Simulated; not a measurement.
The system is V.

```xyz
2
Lattice="2.6043 0.0000 0.0000 -1.3021 2.2554 0.0000 0.0000 0.0000 4.7233" Properties=species:S:1:pos:R:3 pbc="T T T"
V     0.0000    1.5036    1.1808
V     1.3021    0.7518    3.5425
```

This isn't the form of V at room conditions, which is bcc.

Base run:

```yaml
Program: an electronic-structure code
Functional: r2SCAN
Potentials_or_basis: all-electron LAPW, scalar-relativistic
Cutoff: 262 eV
Density_cutoff: 1047 eV
Basis_error_allowed: 0.001 eV/atom
k_mesh: 12 × 12 × 6
Occupations: fermi-dirac, width 0.05 eV
Spin: collinear spin, ferromagnetic start
Starting_moments: "[2.0, 2.0] μB"
```

Its results: pressure -3.2 GPa; net moment 0.00 μB per cell.

Problem. The run is repeated on the same cell with these changes: functional from r2SCAN to PBEsol. What comes out?

Solution. Pressure -7.2 GPa; net moment 0.00 μB per cell.

Not every run made on this cell is shown here.

Timing: of two timed runs behind this (inputs of 2 atoms), the shorter took 17 s of wall time and the longer 20 s, on 2 threads of AMD EPYC 9R45 (Zen 5) or Arm Neoverse V2. The hosts were shared with other jobs. The program was a development build.
